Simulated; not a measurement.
## Relaxing V2GaN

Method: DFT PBE, scalar-relativistic, plane waves, PAW. Cutoff 420 eV, Γ-centred k mesh, Gaussian smearing, no spin polarisation in the final step.

A relaxed cell is given with its space group left out.

```xyz
8
Lattice="2.9256 0.0000 0.0000 -1.4628 2.5336 0.0000 0.0000 0.0000 12.7387" Properties=species:S:1:pos:R:3 pbc="T T T"
V     1.4628    0.8445    7.4362
V     0.0000    1.6891    5.3025
V     0.0000    1.6891    1.0668
V     1.4628    0.8445   11.6719
Ga    1.4628    0.8445    3.1847
Ga    0.0000    1.6891    9.5541
N     0.0000    0.0000    6.3694
N     0.0000    0.0000    0.0000
```

Energies over the elements count from the elements' standard structures at the same level (N₂ as a molecule), with no empirical corrections.

What space group does it have?

P6_3/mmc (No. 194). Conventional cell: a = 2.926 Å, c = 12.739 Å. V has 3 N at 2.00 Å; Ga is coordinated by 6 V at 2.71 Å and 6 Ga at 2.93 Å; N is coordinated by 6 V at 2.00 Å.

How far does it lie from the elements in energy?

-0.77 eV/atom.

Is it a metal?

Yes, bands cross the Fermi level on the 12×12×4 mesh.

The final run used a 12×12×4 mesh on its 8-atom cell and 0.10 eV smearing. The k mesh leaves about 4 meV/atom of noise in metals.

Cost: 2 runs of about 2.6 core-minutes in all, on Arm Neoverse V2 (shared hosts).